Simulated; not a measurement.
Candidates for a gate dielectric

Plane-wave DFT, PBEsol, scalar-relativistic PAW potentials, cutoff 420 eV, no spin-orbit coupling; no spin polarisation. Relaxed crystals; ε∞, Born charges and zone-centre modes by linear response, the static permittivity ε0 as ε∞ plus the sum over polar modes (harmonic, 0 K, means of the diagonal; stability checked at Γ only), gaps on the k mesh. A strong mode gives over 5 % of ε0 − ε∞.

```tsv
crystal	k mesh	gap (eV)	ε∞	largest Born charge (e)	lowest strong polar mode (cm⁻¹)
BN (F-43m)	12×12×12	4.30	4.63	1.90	1047
HfO₂ (P2_1/c)	6×6×6	3.97	4.95	5.15	227
AlN (P6_3mc)	12×12×6	4.09	4.57	2.58	605
CaWO₄ (I4_1/a)	6×6×6	4.09	3.93	4.60	134
```

Question: Order these by static permittivity, and say what decides it.

Answer: HfO₂ (P2_1/c) 18.2, CaWO₄ (I4_1/a) 11.5, AlN (P6_3mc) 8.7, BN (F-43m) 6.9. The lattice part ε0 − ε∞ is a sum over polar modes of terms that go as (mode charge)²/(Mω² V), with M the moving mass and V the cell volume. Mω² is the mode's spring constant, so weak springs, large Born charges and dense packing raise it. It is largest in HfO₂ (P2_1/c) (13.2), although CaWO₄ (I4_1/a) has the lowest strong polar mode: the modes near it give only 13 % of that crystal's lattice part, and charges and cell volume count as much as frequency.

Question: How thick may each film be at an equivalent oxide thickness of 1 nm, and which holds back direct tunnelling best?

Answer: A film of permittivity κ = ε0 and thickness t has the capacitance of SiO₂ (κ = 3.9) of thickness t × 3.9/κ, so t = κ/3.9 nm: BN (F-43m) 1.8 nm, HfO₂ (P2_1/c) 4.7 nm, AlN (P6_3mc) 2.2 nm, CaWO₄ (I4_1/a) 2.9 nm. The tunnelling current falls as exp(−2t√(2m*Φ)/ħ), so at fixed capacitance the exponent goes as κ√(m*Φ). Band offsets and tunnelling masses weren't computed; with a barrier in proportion to the gap and equal masses the measure is κ√E_g: HfO₂ (P2_1/c) 36, CaWO₄ (I4_1/a) 23, AlN (P6_3mc) 18, BN (F-43m) 14. By it HfO₂ (P2_1/c) leads, with the highest κ too. A real choice also needs offsets of over 1 eV to both bands of the channel, stability against it, and few traps; Kohn–Sham gaps are too small and ε∞ somewhat too large, and films are often amorphous or of another phase.

Cost: about 120 core-minutes for the runs cited, on Arm Neoverse V1, Arm Neoverse V2 (shared hosts).